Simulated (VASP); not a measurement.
The system is TlCl.

```
Tl Cl
1.0
     3.83400    0.00000    0.00000
     0.00000    3.83400    0.00000
     0.00000    0.00000    3.83400
Tl Cl
1 1
Direct
  0.00000 0.00000 0.00000
  0.50000 0.50000 0.50000
```

* Program: VASP 6.6.1
* Task: single point
* Functional: PBE
* Potentials or basis: VASP PAW PBE potentials, release 64 (Tl_d, Cl)
* Cutoff: 520 eV
* k mesh: 7 × 7 × 7
* Occupations: fermi-dirac, width 0.05 eV
* Spin: no spin polarisation

On this cell: pressure 1.2 GPa; largest force zero by symmetry; band gap on the k mesh 2.54 eV, direct.

The same run follows on a disturbed copy (atoms moved at random, drawn with an rms of 0.05 Å):

```
CELL_PARAMETERS angstrom
3.83400 0.00000 0.00000
0.00000 3.83400 0.00000
0.00000 0.00000 3.83400
ATOMIC_POSITIONS crystal
Tl 0.98993 0.00856 0.01465
Cl 0.49742 0.50706 0.49637
```

Task: What changes?

Result: The energy moves by +0.4 meV/atom; pressure 1.2 GPa; largest force 0.020 eV/Å; band gap on the k mesh 2.54 eV, indirect (least direct gap 2.55 eV).

Forces on the atoms (eV/Å):
```
Tl   0.008 -0.002 -0.019
Cl  -0.008  0.002  0.019
```

Caveats: spin-orbit coupling is left out, which as a rule narrows the gap of such compounds by several tenths of an eV; an odd mesh through Γ misses points on the zone boundary, where band edges often lie.

Cost: of two timed runs behind this (PBE single point; inputs of 2 atoms), the shorter needed 9 s of wall time and the longer 63 s, on one MPI rank of AMD EPYC 9R45 (Zen 5). Launch command: `mpirun -np 1 vasp_std > vasp.out`. The hosts were shared with other jobs, which can slow a run.
